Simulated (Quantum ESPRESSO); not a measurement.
# ZrS (Fm-3m) in Quantum ESPRESSO: further runs, part 2 of 2

Quantum ESPRESSO 7.5. Earlier steps stand in the parts before.

### 3 Single point, LDA, 17.00 Å³/atom

The input, pw.in:

```
&CONTROL
  calculation = 'scf'
  prefix = 'pwscf'
  outdir = './tmp'
  pseudo_dir = './pseudo'
  tprnfor = .true.
  tstress = .true.
  disk_io = 'nowf'
/
&SYSTEM
  ibrav = 0
  nat = 2
  ntyp = 2
  ecutwfc = 45
  ecutrho = 360
  nbnd = 15
  occupations = 'smearing'
  smearing = 'fd'
  degauss = 0.00367493
/
&ELECTRONS
  conv_thr = 4d-10
  electron_maxstep = 120
  mixing_beta = 0.5
/
ATOMIC_SPECIES
Zr    91.2240 zr_lda_v1.uspp.F.UPF
S     32.0600 s_lda_v1.4.uspp.F.UPF
CELL_PARAMETERS angstrom
   0.0000000000    2.5714135354    2.5714135354
   2.5714135354    0.0000000000    2.5714135354
   2.5714135354    2.5714135354    0.0000000000
ATOMIC_POSITIONS crystal
Zr     0.0000000000    0.0000000000    0.0000000000
S      0.5000000000    0.5000000000    0.5000000000
K_POINTS automatic
9 9 9 0 0 0
```

Potentials or basis: GBRV 1.5 LDA.

The run is started by

```console
> OMP_NUM_THREADS=1 mpirun -n 2 pw.x -nk 2 -in pw.in > pw.out
```

pw.out:

```text
This program is part of the open-source Quantum ESPRESSO suite
     for quantum simulation of materials; please cite
         "P. Giannozzi et al., J. Phys.:Condens. Matter 21 395502 (2009);
         "P. Giannozzi et al., J. Phys.:Condens. Matter 29 465901 (2017);
         "P. Giannozzi et al., J. Chem. Phys. 152 154105 (2020);
     in publications or presentations arising from this work. More details at

     Message from routine setup:
     using ibrav=0 with symmetry is DISCOURAGED, use correct ibrav instead

     K-points division:     npool     =       2
     Subspace diagonalization in iterative solution of the eigenvalue problem:
     a serial algorithm will be used

     G-vector sticks info
     --------------------
     sticks:   dense  smooth     PW     G-vecs:    dense   smooth      PW
     Sum        1159     583    187                26469     9377    1639

     Using Slab Decomposition

     bravais-lattice index     =            0
     lattice parameter (alat)  =       6.8720  a.u.
     unit-cell volume          =     229.4787 (a.u.)^3
     number of atoms/cell      =            2
     number of atomic types    =            2
     number of electrons       =        18.00
     number of Kohn-Sham states=           15
     kinetic-energy cutoff     =      45.0000  Ry
     charge density cutoff     =     360.0000  Ry
     scf convergence threshold =      4.0E-10
     mixing beta               =       0.5000
[... 98 lines left out ...]

     Initial potential from superposition of free atoms

     starting charge      17.9982, renormalised to      18.0000

     negative rho (up, down):  5.835E-02 0.000E+00
     Starting wfcs are   17 randomized atomic wfcs

     Self-consistent Calculation

     iteration #  1     ecut=    45.00 Ry     beta= 0.50
     Davidson diagonalization with overlap
     ethr =  1.00E-02,  avg # of iterations =  4.6

     Threshold (ethr) on eigenvalues was too large:
     Diagonalizing with lowered threshold

     Davidson diagonalization with overlap
     ethr =  1.63E-04,  avg # of iterations =  4.9

     negative rho (up, down):  5.853E-02 0.000E+00
[... 67 lines left out ...]
     iteration #  9     ecut=    45.00 Ry     beta= 0.50
     Davidson diagonalization with overlap
     ethr =  4.03E-12,  avg # of iterations =  4.2

     negative rho (up, down):  5.872E-02 0.000E+00

     End of self-consistent calculation

          k = 0.0000 0.0000 0.0000 (  1211 PWs)   bands (ev):

   -34.2630 -12.2785 -12.2785 -12.2785  -0.5868  11.9663  11.9663  11.9663
    13.9572  13.9572  13.9572  14.6868  14.6868  17.7807  22.6967

          k = 0.0786 0.0786-0.0786 (  1191 PWs)   bands (ev):
[... 166 lines left out ...]
   -34.2163 -12.5567 -12.5001 -12.4208   0.6990   8.9109   9.5215   9.5666
    15.0085  16.0094  17.4047  18.0139  18.3932  22.7504  23.5348

     the Fermi energy is    15.3940 ev

!    total energy              =    -123.62139106 Ry
     estimated scf accuracy    <          1.9E-10 Ry
     smearing contrib. (-TS)   =      -0.00079662 Ry
     internal energy E=F+TS    =    -123.62059444 Ry

     The total energy is F=E-TS. E is the sum of the following terms:
     one-electron contribution =     -10.97955161 Ry
     hartree contribution      =      14.83232685 Ry
     xc contribution           =     -26.40908971 Ry
     ewald contribution        =    -101.06427997 Ry

     convergence has been achieved in   9 iterations

     negative rho (up, down):  5.872E-02 0.000E+00

     Forces acting on atoms (cartesian axes, Ry/au):

     atom    1 type  1   force =     0.00000000    0.00000000   -0.00000000
     atom    2 type  2   force =    -0.00000000   -0.00000000    0.00000000

     Total force =     0.000000     Total SCF correction =     0.000000

     Computing stress (Cartesian axis) and pressure

     negative rho (up, down):  5.872E-02 0.000E+00
          total   stress  (Ry/bohr**3)                   (kbar)     P=       -9.22
  -0.00006267   0.00000000   0.00000000           -9.22        0.00        0.00
   0.00000000  -0.00006267   0.00000000            0.00       -9.22        0.00
   0.00000000   0.00000000  -0.00006267            0.00        0.00       -9.22

=------------------------------------------------------------------------------=
   JOB DONE.
=------------------------------------------------------------------------------=
```

Results:

* Free energy: -1681.9547 eV
* Pressure: -0.9 GPa
* Band gap on the k mesh: none (metal or under the smearing width)

### 4 Single point, LDA, 17.36 Å³/atom

Changes to pw.in since step 3:

```diff
@@ -29,5 +29,5 @@
 CELL_PARAMETERS angstrom
-   0.0000000000    2.5714135354    2.5714135354
-   2.5714135354    0.0000000000    2.5714135354
-   2.5714135354    2.5714135354    0.0000000000
+   0.0000000000    2.5895226780    2.5895226780
+   2.5895226780    0.0000000000    2.5895226780
+   2.5895226780    2.5895226780    0.0000000000
 ATOMIC_POSITIONS crystal
```

The run is started by

```console
> OMP_NUM_THREADS=1 mpirun -n 2 pw.x -nk 2 -in pw.in > pw.out
```

Results (log left out):

```
Free energy            : -1681.9436 eV
Pressure               : -4.0 GPa
Band gap on the k mesh : none (metal or under the smearing width)
```

### 5 Single point, LDA, 17.73 Å³/atom

Changes to pw.in since step 4:

```diff
@@ -29,5 +29,5 @@
 CELL_PARAMETERS angstrom
-   0.0000000000    2.5895226780    2.5895226780
-   2.5895226780    0.0000000000    2.5895226780
-   2.5895226780    2.5895226780    0.0000000000
+   0.0000000000    2.6073820195    2.6073820195
+   2.6073820195    0.0000000000    2.6073820195
+   2.6073820195    2.6073820195    0.0000000000
 ATOMIC_POSITIONS crystal
```

The run is started by

```console
> OMP_NUM_THREADS=1 mpirun -n 2 pw.x -nk 2 -in pw.in > pw.out
```

The run converged. Its results:

```
Free energy            : -1681.9194 eV
Pressure               : -6.7 GPa
Band gap on the k mesh : none (metal or under the smearing width)
```

### 6 Single point, LDA, 18.09 Å³/atom

Changes to pw.in since step 5:

```diff
@@ -29,5 +29,5 @@
 CELL_PARAMETERS angstrom
-   0.0000000000    2.6073820195    2.6073820195
-   2.6073820195    0.0000000000    2.6073820195
-   2.6073820195    2.6073820195    0.0000000000
+   0.0000000000    2.6250000000    2.6250000000
+   2.6250000000    0.0000000000    2.6250000000
+   2.6250000000    2.6250000000    0.0000000000
 ATOMIC_POSITIONS crystal
```

Potentials or basis: GBRV 1.5 LDA.

The run is started by

```console
> OMP_NUM_THREADS=1 mpirun -n 2 pw.x -nk 2 -in pw.in > pw.out
```

The run converged. Its results:

```
Free energy            : -1681.8837 eV
Pressure               : -9.1 GPa
Band gap on the k mesh : none (metal or under the smearing width)
```

### 7 Single point, LDA, 18.45 Å³/atom

Changes to pw.in since step 6:

```diff
@@ -29,5 +29,5 @@
 CELL_PARAMETERS angstrom
-   0.0000000000    2.6250000000    2.6250000000
-   2.6250000000    0.0000000000    2.6250000000
-   2.6250000000    2.6250000000    0.0000000000
+   0.0000000000    2.6423846126    2.6423846126
+   2.6423846126    0.0000000000    2.6423846126
+   2.6423846126    2.6423846126    0.0000000000
 ATOMIC_POSITIONS crystal
```

The run is started by

```console
> OMP_NUM_THREADS=1 mpirun -n 2 pw.x -nk 2 -in pw.in > pw.out
```

It converged, with:

```yaml
Free_energy: -1681.8376 eV
Pressure: -11.3 GPa
Band_gap_on_the_k_mesh: none (metal or under the smearing width)
```

### 8 Single point, LDA, 18.81 Å³/atom

Changes to pw.in since step 7:

```diff
@@ -29,5 +29,5 @@
 CELL_PARAMETERS angstrom
-   0.0000000000    2.6423846126    2.6423846126
-   2.6423846126    0.0000000000    2.6423846126
-   2.6423846126    2.6423846126    0.0000000000
+   0.0000000000    2.6595434350    2.6595434350
+   2.6595434350    0.0000000000    2.6595434350
+   2.6595434350    2.6595434350    0.0000000000
 ATOMIC_POSITIONS crystal
```

The run is started by

```console
> OMP_NUM_THREADS=1 mpirun -n 2 pw.x -nk 2 -in pw.in > pw.out
```

The run converged. Its results:

| Quantity | Value |
| --- | --- |
| Free energy | -1681.7824 eV |
| Pressure | -13.2 GPa |
| Band gap on the k mesh | none (metal or under the smearing width) |

### 9 Single point, LDA, 19.17 Å³/atom

Changes to pw.in since step 8:

```diff
@@ -29,5 +29,5 @@
 CELL_PARAMETERS angstrom
-   0.0000000000    2.6595434350    2.6595434350
-   2.6595434350    0.0000000000    2.6595434350
-   2.6595434350    2.6595434350    0.0000000000
+   0.0000000000    2.6764836589    2.6764836589
+   2.6764836589    0.0000000000    2.6764836589
+   2.6764836589    2.6764836589    0.0000000000
 ATOMIC_POSITIONS crystal
```

Potentials or basis: GBRV 1.5 LDA.

The run is started by

```console
> OMP_NUM_THREADS=1 mpirun -n 2 pw.x -nk 2 -in pw.in > pw.out
```

It converged, with:

```yaml
Free_energy: -1681.7191 eV
Pressure: -14.9 GPa
Band_gap_on_the_k_mesh: none (metal or under the smearing width)
```

### 10 Equation of state, LDA

No new run: the results of the series are fitted here.

What came out:

```yaml
Equilibrium_volume: "16.90 Å³/atom (rough: see the caveat)"
Bulk_modulus: 156 GPa (rough)
```

Energy against volume, from the lowest point:
| volume (Å³/atom) | energy (meV/atom) |
| --- | --- |
| 17.003 | 0.00 |
| 17.364 | 5.57 |
| 17.726 | 17.67 |
| 18.088 | 35.52 |
| 18.450 | 58.54 |
| 18.811 | 86.15 |
| 19.173 | 117.81 |

Caveat: the minimum lies near or beyond the end of the volumes run.
